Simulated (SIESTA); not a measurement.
Crystal: TaS2.

```
Ta S
1.0
     1.66881    0.96349    6.32841
    -1.66881    0.96349    6.32841
     0.00000   -1.92698    6.32841
Ta S
1 2
Direct
  0.16675 0.16675 0.16675
  0.41845 0.41845 0.41845
  0.58181 0.58181 0.58181
```

Measurements of this composition are mostly on another form, of space group No. 194.

* Program: SIESTA 5.4.2
* Task: single point
* Functional: PBE
* Potentials or basis: PseudoDojo 0.4 standard (PBE files)
* Basis: DZP (energy shift 0.002 Ry)
* Grid cutoff: 800 Ry
* Energy shift: 0.002 Ry
* k mesh: 9 × 9 × 9
* Occupations: fermi-dirac, width 0.05 eV
* Spin: no spin polarisation

On this cell: pressure 2.5 GPa; largest force 0.484 eV/Å; band gap on the k mesh none (metal or under the smearing width).

The same run follows on a disturbed copy (atoms moved at random, drawn with an rms of 0.05 Å):

```xyz
3
Lattice="1.6688 0.9635 6.3284 -1.6688 0.9635 6.3284 0.0000 -1.9270 6.3284" Properties=species:S:1:pos:R:3 pbc="T T T"
Ta   -0.0055   -0.0078    3.1638
S     0.0318    0.0245    7.9548
S     0.0161   -0.0425   11.0409
```

**Question.** What does the disturbed cell give?

**Answer.** The energy (extrapolated to zero smearing) moves by +7.5 meV/atom; pressure 3.2 GPa; largest force 0.782 eV/Å; band gap on the k mesh none (metal or under the smearing width).

Forces on the atoms (eV/Å):
```
Ta   0.445 -0.037  0.115
S   -0.287 -0.189 -0.702
S   -0.159  0.227  0.587
```

Stress tensor (GPa, compression positive):
```
2.19 0.45 0.51
0.45 2.28 1.64
0.51 1.64 5.23
```

Caveats: semicore shells carry a single zeta, which can move pressures by several GPa and volumes by a few percent; the basis of atomic orbitals isn't converged, which shifts pressures, moduli and gaps.

Time and hardware: of two timed runs behind this (PBE single point; inputs of 3 atoms), the shorter took 3.3 min of wall time and the longer 3.5 min, on one thread of Arm Neoverse V2. Launch command: `siesta TaS2.fdf > TaS2.out 2>&1`. The hosts were shared with other jobs, which can slow a run.
